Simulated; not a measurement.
K₂Te: do energies and stresses tell the same story?

The calculation used DFT PBE, scalar-relativistic, plane waves, PAW.

Plane waves to 420 eV, a k mesh through Γ of 6×6×6 on the computed 3-atom cell and Gaussian smearing (0.02 eV); no spin polarisation.

Relaxed cell: Fm-3m, a = 8.230 Å, b = 8.230 Å, c = 8.230 Å, α = 90.00°, β = 90.00°, γ = 90.00°, 3 atoms in the primitive cell. Whether it is the stable form of this composition wasn't checked.

Energies at zero smearing and pressures from the stress tensor, at volumes with shape and atoms relaxed:
```tsv
V (Å³/atom)	E − E(first) (meV/atom)	P (GPa)
40.876	0.00	2.230
42.270	-16.27	1.531
43.664	-26.94	0.939
45.057	-32.87	0.437
46.451	-34.77	0.010
47.844	-33.23	-0.353
49.238	-28.79	-0.662
51.096	-19.07	-1.003
```

**Question.** Check P = −dE/dV between neighbouring volumes, and get the bulk modulus from the pressures alone.

**Answer.** With 1 eV/Å³ = 160.2 GPa:
```tsv
middle V (Å³/atom)	−ΔE/ΔV (GPa)	mean P (GPa)
41.573	1.871	1.880
42.967	1.227	1.235
44.360	0.681	0.688
45.754	0.218	0.224
47.147	-0.176	-0.171
48.541	-0.511	-0.507
50.167	-0.838	-0.833
```

The two differ by 0.010 GPa at most. The mean of two end pressures misses the average over a step by about ΔV² P″/12, up to 0.010 GPa here; with that taken off 0.000 GPa remains. Around V = 46.451 Å³/atom, the two neighbours give B = −V ΔP/ΔV = 46.451 × 0.790 / 2.787 = 13.2 GPa, against B0 = 13.1 GPa from the Birch–Murnaghan fit of the energies.

Wall-clock times with 3 atoms in the input, where recorded: PBE single point (8 runs), 2.9 to 35 s each; PBE cell relaxation, 13 s. They ran on one thread of Intel Xeon Platinum 8259CL (Skylake/Cascade Lake). Launch command: `dft run input.yaml --threads 1 --pin off --max-ram 2560MiB --backend cpu --events-out ev --progress --plain --runs-dir out`. This isn't a like-for-like benchmark. The hosts were shared with other jobs. The program was a development build.
